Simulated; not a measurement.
# NaTiS2: stress in a strained cell

Aim: deform NaTiS2 (zz strain of +2 %) and compute stress, forces and field gradients with LAPW, PAW and all-electron datasets made for the crystal.

Method: DFT LDA, scalar-relativistic.

## 1. Starting point

Symmetry: R-3m, No. 166, trigonal system. Conventional cell: a = 3.469 Å, b = 3.469 Å, c = 20.580 Å, α = 90.00°, β = 90.00°, γ = 120.00°. Na (site symmetry -3m) has 6 S at 2.98 Å as nearest neighbours. Around Ti (site symmetry -3m) lie 6 S at 2.35 Å. Around S (site symmetry 3m) lie 3 Ti at 2.35 Å and 3 Na at 2.98 Å.

As a file:

```cif
data_structure
_symmetry_space_group_name_H-M 'R-3m:H'
_symmetry_Int_Tables_number 166
_cell_length_a 3.4690
_cell_length_b 3.4690
_cell_length_c 20.5800
_cell_angle_alpha 90.000
_cell_angle_beta 90.000
_cell_angle_gamma 120.000
_cell_volume 214.48
loop_
_atom_site_label
_atom_site_type_symbol
_atom_site_symmetry_multiplicity
_atom_site_Wyckoff_symbol
_atom_site_fract_x
_atom_site_fract_y
_atom_site_fract_z
_atom_site_occupancy
Na1 Na 3 b 0.33333 0.66667 0.16667 1
Ti1 Ti 3 a 0.00000 0.00000 0.00000 1
S1 S 6 c 0.00000 0.00000 0.27400 1
```

The file gives the conventional cell by its symmetry; the runs use the cell typed in the input.

Atoms are numbered in the order of the input: Na1, Ti2, S3, S4.

## 2. After the deformation

Space group R-3m before, R-3m after.

## 3. LAPW, all electrons

File input.yaml:

```yaml
crystal:
  lattice:
    - [1.7344995398, 1.0014137762, 6.9972]
    - [-1.7344995398, 1.0014137762, 6.9972]
    - [0.0, -2.0028275524, 6.9972]
  atoms:
    - { symbol: Na, position: [0.5, 0.5, 0.5] }
    - { symbol: Ti, position: [0.0, 0.0, 0.0] }
    - { symbol: S, position: [0.274, 0.274, 0.274] }
    - { symbol: S, position: [0.726, 0.726, 0.726] }
kpoints:
  mp_grid: { grid: [11, 11, 11] }
  band_path:
    path:
      - [0.0, 0.0, 0.0]
      - [0.5, 0.5, 0.5]
      - [0.8196784722, 0.1803215278, 0.5]
      - [0.5, -0.1803215278, 0.1803215278]
      - [0.5, 0.0, 0.0]
      - [0.0, 0.0, 0.0]
      - [0.3401607639, -0.3401607639, 0.0]
      - [0.6598392361, 0.0, 0.3401607639]
      - [0.5, 0.0, 0.5]
    npoints: 5
scf:
  occupations: { method: fermi_dirac, width: 0.08 }
hamiltonian:
  xc: lda
  pseudopotentials: { kind: all_electron, lapw: { basis_error: 0.001 } }
output:
  forces: true
  stress: true
  eigenvalues: true
```

On the command line:

```console
dft run input.yaml --threads 1 --pin off --max-ram 4096MiB --backend cpu --events-out ev --progress --plain --runs-dir out
```

The log of the run, cut to the lines that bear on the results:

```text
LAPW: plane waves up to 8.367 Å⁻¹, error target 1.0e-3 eV per atom; small_component_spin mean_spin; Na in spheres of 1.297 Å, 9 of its electrons in bands, Dirac shells []; S in spheres of 1.062 Å, 14 of its electrons in bands, Dirac shells []; Ti in spheres of 1.297 Å, 12 of its electrons [...]
Pseudopotentials: kind: all_electron
Pseudopotential: Na, LAPW, valence charge 9, Koelling and Harmon's equation, gaussian nucleus
Pseudopotential: Ti, LAPW, valence charge 12, Koelling and Harmon's equation, gaussian nucleus
Pseudopotential: S, LAPW, valence charge 14, Koelling and Harmon's equation, gaussian nucleus
Functional definition: SPW92
[...]
Crystal: 4 atoms, lattice volume = 72.923 Å³
Basis set: ecut = 266.71955976864086 eV, 721 PW (Γ), FFT grids on a1−a3, a2−a3, a3, exchange–correlation at level 2
Bands: 30, of which v1, the nominal top of the filled ones, is band 25 counted from 1 (24 counted from 0)
Symmetry: 12 space group operations
Space group: R-3m (ITA 166), of the structure as read, at distance tolerance 4.2e-5 Å
k-points: 146 of 1331
[...]
SCF iter   1: F=—  HF=-49251.149978 eV  |F-HF|=—  |Δ(HF+E_count)|=         —  Δρ=3.86e-2  dr2=2.92e0  ethr=5.95e-3  ⟨swp⟩=2.0  Hψ=31404  notcnv=0
[...]
the basis was enlarged: its passes take 60.5 KiB over the memory plan, 1 of 1 planned eigensolver slots
[...]
SCF iter  11: F=-49250.124647 eV  HF=-49250.124647 eV  |F-HF|=2.75e-9  |Δ(HF+E_count)|=   3.68e-7  Δρ=8.93e-6  dr2=8.14e-8  ethr=2.90e-9  ⟨swp⟩=2.8  Hψ=12537  notcnv=0
[...]
NSCF: frozen V_eff on 41 k-points
SCF converged after 11 iterations
Free energy (F): -49250.124647 eV
[...]
E sigma→0 (E₀):  -49250.095351 eV
Entropy (-TS):   -0.058592 eV (-14.648 meV/atom)
Fermi energy:    9.052327 eV
[...]
--- Forces (eV/Å), atoms counted from 1 ---
  atom   1  Na     0.00000000    -0.00000000     0.00000000
  atom   2  Ti     0.00000000     0.00000000     0.00000000
  atom   3  S     -0.00000000    -0.00000000    -2.51049148
  atom   4  S     -0.00000000     0.00000000     2.51049148
[...]
--- Stress (GPa, compression-positive) ---
        3.830121       0.000000       0.000000
        0.000000       3.830121       0.000000
        0.000000       0.000000       4.057282
  P = ⅓ Tr σ = 3.9058 GPa (39.058 kbar)
--- Band table (eV; the first three rows and the last of 146) ---
[...]
```

Wall time 2 min (1 thread of Arm Neoverse V1, shared host); peak memory 0.94 GiB.

Result: pressure 3.91 GPa; no gap; largest force 2.510 eV/Å.

## 4. PAW on the default files

File input.yaml:

```yaml
crystal:
  lattice:
    - [1.7344995398, 1.0014137762, 6.9972]
    - [-1.7344995398, 1.0014137762, 6.9972]
    - [0.0, -2.0028275524, 6.9972]
  atoms:
    - { symbol: Na, position: [0.5, 0.5, 0.5] }
    - { symbol: Ti, position: [0.0, 0.0, 0.0] }
    - { symbol: S, position: [0.274, 0.274, 0.274] }
    - { symbol: S, position: [0.726, 0.726, 0.726] }
kpoints:
  mp_grid: { grid: [11, 11, 11] }
scf:
  occupations: { method: fermi_dirac, width: 0.08 }
hamiltonian:
  xc: lda
  pseudopotentials: { kind: paw }
output:
  forces: true
  stress: true
  eigenvalues: true
  efg: { contact_densities: true }
  write_density: true
  write_potential: true
  elf: true
  volumetric_format: npy
```

On the command line:

```console
dft run input.yaml --threads 1 --pin off --max-ram 4096MiB --backend cpu --events-out ev --progress --plain --runs-dir out
```

The log of the run:

```text
basis.fft_grid_basis auto: the FFT boxes are laid along the combinations [[1, -1, 0], [0, 1, 0], [0, -1, 1]] of the cell's own vectors, 3.469, 7.278 and 3.469 Å long. The dense box has 24×50×24 points. Along the cell's own vectors, as sized, it would have 50×50×50, 4.34 times as many. Of the 12 symmetry operations that the crystal satisfies within crystal.symmetry.tolerance (time reversal apart; of a slab, those that keep its plane) the dense box along the cell's own vectors carries 12, and the one as laid loses 8 of those. basis.fft_grid_basis: typed keeps the cell's own vectors: state it where this run's energies or levels are differenced outside the engine with another run's, or held beside a run that keeps those vectors. Those combinations have planes normal to reciprocal vector 3, as the cell's own vectors have. Each planar average written beside output.write_density, output.write_potential has a row for each plane of the box: 24. The volumetric files lie along those combinations, not along the cell's own vectors: a cube or XSF file states them, and fields.json those of NumPy files.
Engine: dft
Pseudopotentials: kind: paw
Pseudopotential: Na, paw, valence charge 9, recommended cutoff 420 eV (normal)
Pseudopotential: Ti, paw, valence charge 12, recommended cutoff 420 eV (normal)
Pseudopotential: S, paw, valence charge 6, recommended cutoff 420 eV (normal)
Functional definition: SPW92
  exchange = slater_x
  correlation = pw_c
Crystal: 4 atoms, lattice volume = 72.923 Å³
Basis set: ecut = 420 eV, 1415 PW (Γ), FFT grids on a1−a2, a2, −a2+a3
Bands: 21, of which v1, the nominal top of the filled ones, is band 17 counted from 1 (16 counted from 0)
Symmetry: 12 space group operations
Space group: R-3m (ITA 166), of the structure as read, at distance tolerance 4.2e-5 Å
k-points: 146 of 1331
Non-local potential: Na, projectors of the file, l = 0: 3, l = 1: 2, l = 2: 1
Non-local potential: Ti, projectors of the file, l = 0: 3, l = 1: 2, l = 2: 3, l = 3: 1
Non-local potential: S, projectors of the file, l = 0: 2, l = 1: 2, l = 2: 2
PAW form: soft (Blöchl's): semilocal exchange-correlation on the pseudo side does not see the compensation charge
PAW frozen core: Na, regenerated for the run's functional, and the local potential with it (the file was generated under x = pbe(κ = 0.804, μ = 0.2195149727645171), c = pbe(β = 0.06672455060314922))
PAW frozen core: Ti, regenerated for the run's functional, and the local potential with it (the file was generated under x = pbe(κ = 0.804, μ = 0.2195149727645171), c = pbe(β = 0.06672455060314922))
PAW frozen core: S, regenerated for the run's functional, and the local potential with it (the file was generated under x = pbe(κ = 0.804, μ = 0.2195149727645171), c = pbe(β = 0.06672455060314922))
PAW one-centre angular grid: Na, 110 points (default); XC on 64 Gauss nodes
PAW one-centre angular grid: Ti, 590 points (default); XC on 64 Gauss nodes
PAW one-centre angular grid: S, 110 points (default); XC on 64 Gauss nodes
Initial density: superposition of atomic densities (neutral atoms: chi_scale 0, normalization atom), corrected by the library's trained network
Initial wavefunctions: pseudopotential atomic-orbital guess
Functional: x = slater, c = lda
SCF iter   1: F=—  HF=-5661.272312 eV  |F-HF|=—  |Δ(HF+E_count)|=         —  Δρ=6.76e-3  dr2=3.19e-2  ethr=1.77e-3  ⟨swp⟩=5.3  Hψ=15014  notcnv=0
preconditioner: auto → LDOS  [metal: Δε(μ)=0.008 eV  Ē_g=7.672 eV  σ=0.080 eV  W_gap=0.02  n_scr=16 (ndim 8)  ℏωp=17.9 eV  f_vac=0.029  D(μ)=2.82/eV (n_scr^D=28)  β→1.0]
SCF iter   2: F=—  HF=-5661.263560 eV  |F-HF|=—  |Δ(HF+E_count)|=   8.75e-3  Δρ=3.46e-3  dr2=4.37e-3  ethr=9.67e-5  ⟨swp⟩=2.0  Hψ=7154  notcnv=0
SCF iter   3: F=—  HF=-5661.260890 eV  |F-HF|=—  |Δ(HF+E_count)|=   2.67e-3  Δρ=9.83e-4  dr2=4.75e-4  ethr=1.32e-5  ⟨swp⟩=2.0  Hψ=5337  notcnv=0
SCF iter   4: F=—  HF=-5661.260663 eV  |F-HF|=—  |Δ(HF+E_count)|=   2.26e-4  Δρ=1.86e-4  dr2=2.97e-5  ethr=1.44e-6  ⟨swp⟩=2.0  Hψ=5219  notcnv=0
SCF iter   5: F=—  HF=-5661.260656 eV  |F-HF|=—  |Δ(HF+E_count)|=   7.31e-6  Δρ=5.22e-5  dr2=2.26e-6  ethr=9.01e-8  ⟨swp⟩=2.0  Hψ=4786  notcnv=0
SCF iter   6: F=—  HF=-5661.260656 eV  |F-HF|=—  |Δ(HF+E_count)|=   3.90e-7  Δρ=1.29e-5  dr2=2.00e-7  ethr=6.83e-9  ⟨swp⟩=2.0  Hψ=4081  notcnv=0
SCF iter   7: F=-5661.260656 eV  HF=-5661.260656 eV  |F-HF|=1.12e-8  |Δ(HF+E_count)|=   3.00e-8  Δρ=4.67e-6  dr2=1.79e-8  ethr=3.03e-10  ⟨swp⟩=8.0  Hψ=18033  notcnv=0
SCF 1 converged in 7 iterations: F = -5661.260656 eV  dr2 = 1.79e-8
SCF converged after 7 iterations
Free energy (F): -5661.260656 eV
Harris-Foulkes:  -5661.260656 eV  (|F-HF|=1.12e-8)
Internal energy: -5661.202034 eV  (E = F + TS)
E sigma→0 (E₀):  -5661.231345 eV
Entropy (-TS):   -0.058621 eV (-14.655 meV/atom)
Fermi energy:    8.559399 eV
--- Per-component energies (eV) ---
  E_band       = -393.867530
  E_kinetic    = 615.957064
  E_local      = -2742.890516  (includes V_loc(G=0)·N_el)
  E_nonlocal   = 186.540711
  E_hartree    = 1060.770963
  E_xc         = -331.463681
  E_vxc        = -352.128842  (∫ρ·V_xc dr)
  E_paw        = -2381.368328  (= ΣΔE_a)
  E_vpaw       = -222.882566  (= ΣTr[D̂ρ^β])
  E_aug_tail   = 0.000097  (compensation charges beyond the density's cutoff)
  E_ewald      = -2069.521580
  E_core_change = 0.773235  (= ΣΔE_core)
  E_smearing   = -0.058621  (= −TS)
  E_closure    = -0.000000  (closes the sum)
  Σ components = -5661.260656   (vs F -5661.260656, Δ=0.00e0)
--- Forces (eV/Å), atoms counted from 1 ---
  atom   1  Na     0.00000000     0.00000000     0.00000000
  atom   2  Ti     0.00000000     0.00000000     0.00000000
  atom   3  S      0.00000000    -0.00000000    -2.50630807
  atom   4  S      0.00000000     0.00000000     2.50630807
  max |Σ_I F_I| component: 1.33e-15 eV/Å
--- Stress (GPa, compression-positive) ---
        3.800710       0.000000       0.000000
        0.000000       3.800710      -0.000000
        0.000000      -0.000000       4.034765
  P = ⅓ Tr σ = 3.8787 GPa (38.787 kbar)
--- PAW observables at the nuclei: V_zz in 10²¹ V/m², potentials from the cell's mean, atoms counted from 1 ---
  atom   1  Na V_zz =    -0.726826   η = 0.0000   by run symmetry: allowed
            electrostatic potential = -978.243426 V   contact ρ = 5837.013656 e/Å³
  atom   2  Ti V_zz =    -1.792335   η = 0.0000   by run symmetry: allowed
            electrostatic potential = -2525.868394 V   contact ρ = 56419.296342 e/Å³
  atom   3  S  V_zz =    +0.688142   η = 0.0000   by run symmetry: allowed
            electrostatic potential = -1634.039385 V   contact ρ = 19602.079861 e/Å³
  atom   4  S  V_zz =    +0.688142   η = 0.0000   by run symmetry: allowed
            electrostatic potential = -1634.039385 V   contact ρ = 19602.079861 e/Å³
--- Band table (eV; the first three rows and the last of 146) ---
  k-point 0: bands = ["-48.4869", "-44.0444", "-25.1078", "-25.1078", "-25.0156", "-16.5414", "-16.5414", "-16.5218", "-6.3488", "-4.6266", "2.1107", "4.2433", "4.2433", "6.0572", "7.2865", "7.2865", "8.4474", "8.4474", "8.4676", "10.6918", "11.9070"]
  k-point 1: bands = ["-48.4859", "-44.0441", "-25.1192", "-25.1103", "-25.0134", "-16.5462", "-16.5425", "-16.5209", "-6.2486", "-4.6138", "2.2295", "3.9579", "4.2905", "6.3097", "6.5850", "6.9447", "8.5198", "8.6625", "8.7854", "10.8807", "11.4017"]
  k-point 2: bands = ["-48.4833", "-44.0433", "-25.1498", "-25.1170", "-25.0074", "-16.5592", "-16.5455", "-16.5184", "-5.9649", "-4.5804", "2.5631", "3.4647", "4.4135", "5.3407", "6.4063", "6.5954", "8.4879", "9.0141", "9.2640", "10.6313", "11.4746"]
  k-point 145: bands = ["-48.4859", "-44.0441", "-25.1192", "-25.1103", "-25.0134", "-16.5462", "-16.5425", "-16.5210", "-6.2080", "-4.6937", "2.7513", "3.7865", "4.2955", "5.2781", "6.5753", "6.9277", "8.5722", "8.7820", "9.6725", "10.7756", "11.6154"]
```

Run time: 22 s. Hardware: 1 thread of Arm Neoverse V1, shared host; peak memory 0.49 GiB.

Read from it: pressure 3.88 GPa; no gap; largest force 2.506 eV/Å; Vzz Na1 -0.73 (η = 0.00), Ti2 -1.79 (η = 0.00), S3 0.69 (η = 0.00) (10²¹ V/m²).

The fields are shown in the conventional cell of this run's space group, carried over from its grid by interpolation.

Density in a lattice plane of the grid's cell (edges 3.47 and 20.99 Å, at 0.000 of the third edge), which holds Na and Ti and S.

Ten even steps from '0' (0.02 e/Å³) to '9' (19.78 e/Å³):
```
000000
000000
000000
000000
000000
000000
000000
000000
000000
910001
000000
000000
000000
000000
000000
000000
000000
000000
000000
510001
```
Columns run along the first of these edges and rows up along the second, over one cell in 6 and 20 even steps from the bottom left corner. Atoms in the plane (fractional): Na at (1.00, 0.50), Ti at (0.00, 0.00), S at (1.00, 0.27), S at (1.00, 0.73).

ELF in the same plane.

Values, 12 rows by 6 columns:
```
0.10 0.24 0.64 0.75 0.65 0.24
0.11 0.04 0.02 0.06 0.01 0.04
0.72 0.85 0.64 0.10 0.64 0.85
0.52 0.34 0.08 0.10 0.08 0.33
0.03 0.15 0.65 0.79 0.64 0.15
0.15 0.63 0.01 0.04 0.01 0.63
0.03 0.15 0.64 0.79 0.65 0.15
0.52 0.33 0.08 0.10 0.08 0.34
0.72 0.85 0.64 0.10 0.64 0.85
0.11 0.04 0.01 0.06 0.02 0.04
0.10 0.24 0.65 0.75 0.64 0.24
0.00 0.64 0.08 0.23 0.08 0.64
```
Columns run along the first of these edges and rows up along the second, over one cell in 6 and 12 even steps from the bottom left corner. Atoms in the plane (fractional): Na at (1.00, 0.50), Ti at (0.00, 0.00), S at (1.00, 0.27), S at (1.00, 0.73).

Both are smooth fields of the valence electrons: close to the nuclei they are not physical.

The highest ELF values outside the cores: 0.90 beside S, off the lines to its neighbours, 0.9 Å from S; 0.88 on the S–Ti line, 0.8 Å from S.

(Continued in part 2 of 2.)
